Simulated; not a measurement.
The cell is the one relaxed in the Materials Project (mp-364), not relaxed further here; entries there can be hypothetical. The listed cell was then made from it by scaling, straining or moving an atom.

AlRh: DFT, r2SCAN, PAW with the program's default frozen-core files, scalar-relativistic. What sets it apart from a plain run of this crystal: volume scaled by 0.95.

Command: `dft run input.yaml --threads 1 --pin off --max-ram 2048MiB --backend cpu --events-out ev --progress --plain --runs-dir out` The run took about 4.7 s on 1 thread of a shared machine.

```yaml
crystal:
  lattice:
    - [2.9268496267, 0.0, 0.0]
    - [0.0, 2.9268496267, 0.0]
    - [0.0, 0.0, 2.9268496267]
  atoms:
    - { symbol: Al, position: [0.0, 0.0, 0.0] }
    - { symbol: Rh, position: [0.5, 0.5, 0.5] }
kpoints:
  mp_grid: { grid: [11, 11, 11] }
scf:
  occupations: { method: fermi_dirac, width: 0.03 }
hamiltonian:
  xc: r2scan
  pseudopotentials: { kind: paw }
output:
  forces: true
  stress: true
  eigenvalues: true
  efg: { contact_densities: true }
```

Output (standing set-up lines are left out):

```
Crystal: 2 atoms, lattice volume = 25.073 Å³
Basis set: ecut = 500 eV, 619 PW (Γ), exchange–correlation on 96×96×96 points (64 copies of the dense FFT grid, shifted against one another)
Space group: Pm-3m (ITA 221), of the structure as read, at distance tolerance 2.9e-5 Å
SCF iter   1: F=—  HF=-6957.944687 eV  |F-HF|=—  |Δ(HF+E_count)|=         —  Δρ=7.64e-3  dr2=1.10e-2  dr2_τ=2.85e-2  ethr=1.77e-3  ⟨swp⟩=5.6  Hψ=4104  notcnv=0
preconditioner: auto → none  [insulator: Δε(μ)=0.156 eV  Ē_g=10.390 eV  σ=0.030 eV  W_gap=0.70  n_scr=6 (ndim 8)  ℏωp=25.7 eV  f_vac=0.000  D(μ)=0.77/eV (n_scr^D=6)  ε∞_Penn≈7.1]
SCF iter   2: F=—  HF=-6957.967179 eV  |F-HF|=—  |Δ(HF+E_count)|=   2.25e-2  Δρ=5.42e-3  dr2=4.35e-3  dr2_τ=6.52e-4  ethr=5.51e-5  ⟨swp⟩=2.0  Hψ=1792  notcnv=0  defer=2
SCF iter   3: F=—  HF=-6957.966904 eV  |F-HF|=—  |Δ(HF+E_count)|=   2.75e-4  Δρ=2.77e-3  dr2=2.47e-3  dr2_τ=1.90e-4  ethr=2.18e-5  ⟨swp⟩=2.0  Hψ=1471  notcnv=0  defer=2
SCF iter   4: F=—  HF=-6957.966395 eV  |F-HF|=—  |Δ(HF+E_count)|=   5.09e-4  Δρ=4.30e-4  dr2=3.68e-5  dr2_τ=2.18e-6  ethr=1.24e-5  ⟨swp⟩=2.1  Hψ=1179  notcnv=0  defer=2
SCF iter   5: F=—  HF=-6957.966393 eV  |F-HF|=—  |Δ(HF+E_count)|=   1.65e-6  Δρ=1.54e-4  dr2=2.40e-6  dr2_τ=3.19e-7  ethr=1.84e-7  ⟨swp⟩=2.3  Hψ=1095  notcnv=0  defer=2
SCF iter   6: F=-6957.966395 eV  HF=-6957.966395 eV  |F-HF|=1.01e-8  |Δ(HF+E_count)|=   1.69e-6  Δρ=2.15e-5  dr2=6.54e-8  dr2_τ=5.83e-9  ethr=5.00e-10  ⟨swp⟩=3.4  Hψ=3353  notcnv=0
SCF 1 converged in 6 iterations: F = -6957.966395 eV  dr2 = 6.54e-8
  greatest PAW one-centre occupation: 1.000 electrons in one spin orbital (limit 2), on the Rh atom at site 1 (counted from 0), in its partial waves of l = 1
SCF converged after 6 iterations
Free energy (F): -6957.966395 eV
Harris-Foulkes:  -6957.966395 eV  (|F-HF|=1.01e-8)
Internal energy: -6957.964140 eV  (E = F + TS)
E sigma→0 (E₀):  -6957.965267 eV
Entropy (-TS):   -0.002255 eV (-1.127 meV/atom)
Fermi energy:    18.272167 eV
--- Per-component energies (eV) ---
  E_band       = -144.895122
  E_kinetic    = 605.653357
  E_local      = -2115.129772  (includes V_loc(G=0)·N_el)
  E_nonlocal   = 365.018498
  E_hartree    = 803.837302
  E_xc         = -257.285913
  E_vxc        = -351.654398  (∫ρ·V_xc dr)
  E_paw        = -4078.512432  (= ΣΔE_a)
  E_vpaw       = -279.870823  (= ΣTr[D̂ρ^β])
  E_aug_tail   = 0.000669  (compensation charges beyond the density's cutoff)
  E_vtau       = 23.421368  (kinetic-family band-sum trace: ∫τ·v_τ [+ j·A + Jᵃ·Aᵃ] dr)
  E_ewald      = -2281.115781
  E_core_change = -0.430067  (= ΣΔE_core)
  E_smearing   = -0.002255  (= −TS)
  E_closure    = 0.000000  (closes the sum)
  Σ components = -6957.966395   (vs F -6957.966395, Δ=0.00e0)
--- Forces (eV/Å), atoms counted from 1 ---
  atom   1  Al    -0.00000000     0.00000000    -0.00000000
  atom   2  Rh     0.00000000    -0.00000000     0.00000000
  max |Σ_I F_I| component: 2.67e-29 eV/Å
--- Stress (GPa, compression-positive) ---
       12.519481      -0.000000       0.000000
       -0.000000      12.519481       0.000000
        0.000000       0.000000      12.519481
  P = ⅓ Tr σ = 12.5195 GPa (125.195 kbar)
--- PAW observables at the nuclei: V_zz in 10²¹ V/m², potentials from the cell's mean, atoms counted from 1 ---
  atom   1  Al V_zz =    -0.000000   η = 0.0000   by run symmetry: forbidden
            electrostatic potential = -1240.058400 V   contact ρ = 10065.031660 e/Å³
  atom   2  Rh V_zz =    +0.000000   η = 0.0000   by run symmetry: forbidden
            electrostatic potential = -7025.281173 V   contact ρ = 789336.591854 e/Å³
--- Band table (eV; the first three rows and the last of 56) ---
  k-point 0: bands = ["-63.1838", "-30.2399", "-30.2399", "-30.2399", "6.3295", "12.5512", "12.5512", "16.1732", "16.1732", "16.1732", "23.7507", "23.7507", "23.7507", "28.2948"]
  k-point 1: bands = ["-63.1826", "-30.2557", "-30.2386", "-30.2386", "6.5019", "12.6083", "12.6123", "16.0004", "16.0004", "16.1914", "22.8298", "24.0593", "24.0593", "27.9770"]
  k-point 2: bands = ["-63.1795", "-30.2980", "-30.2351", "-30.2351", "7.0062", "12.7303", "12.7669", "15.5825", "15.5825", "16.2407", "21.1717", "24.8831", "24.8831", "27.1828"]
  k-point 55: bands = ["-63.1407", "-30.3883", "-30.3880", "-30.3880", "11.4169", "11.5516", "11.5516", "17.4370", "17.4370", "20.2674", "21.0036", "21.3102", "21.3102", "25.7075"]
```
